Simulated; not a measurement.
Consider a crystal of MnSi in space group Fm-3m (No. 225), with Mn on 4a; Si on 4b. A trial structure of MnSi was built thus: species swapped into a database cell of TePb, with Si on the Te sites and Mn on the Pb sites.

The calculation used DFT PBE, scalar-relativistic, plane waves, PAW. Cutoff 420 eV, Γ-centred mesh, Gaussian smearing, collinear spin.

The zero of energy is the elements' standard structures at the same level; no fitted shifts are applied.

Question: Which cell and coordinates does it relax to?

Answer:

Space group Fm-3m (No. 225). a = 4.846 Å, b = 4.846 Å, c = 4.846 Å, α = 90.00°, β = 90.00°, γ = 90.00°
| atom | site | symmetry | x | y | z |
| --- | --- | --- | --- | --- | --- |
| Mn | 4a | m-3m | 0.0000 | 0.0000 | 0.0000 |
| Si | 4b | m-3m | 0.5000 | 0.0000 | 0.0000 |

It has the rock salt type. Mn is surrounded by 6 Si at 2.42 Å; Si is surrounded by 6 Mn at 2.42 Å.

Question: Where does its energy lie, and is it a metal?

Answer: The formation energy is +0.16 eV/atom and the gap on the 20×20×20 mesh of the 2-atom cell is 0 eV (a metal). The net moment per atom is 1.24 μB and the moment by site is Mn 2.5; Si -0.1 μB. It can't be a ground state, since the elements alone are lower.

The last run used collinear spin and Gaussian smearing of 0.10 eV. The magnetic state reached may not be the lowest. Symmetry constrained the relaxation, so the result can be a saddle point. Another cell of MnSi relaxed alike, in P2_13 (a cell as deposited in COD), lies 0.61 eV/atom lower, so this cell isn't the stable form at this level. Site moments count only spheres around the atoms; the net moment includes the space between them.

Wall time of the runs, where recorded: PBE single point (2 atoms), 0.91 s; PBE cell relaxation (2 runs, 2 to 8 atoms), 33 to 69 s each. They ran on one thread of Intel Xeon 6975P-C (Granite Rapids). Launch command: `dft run input.yaml --threads 1 --pin off --max-ram 2560MiB --backend cpu --events-out ev --progress --plain --runs-dir out`. The times give a sense of scale, and aren't a controlled comparison. The hosts were shared with other jobs. The program was a development build.
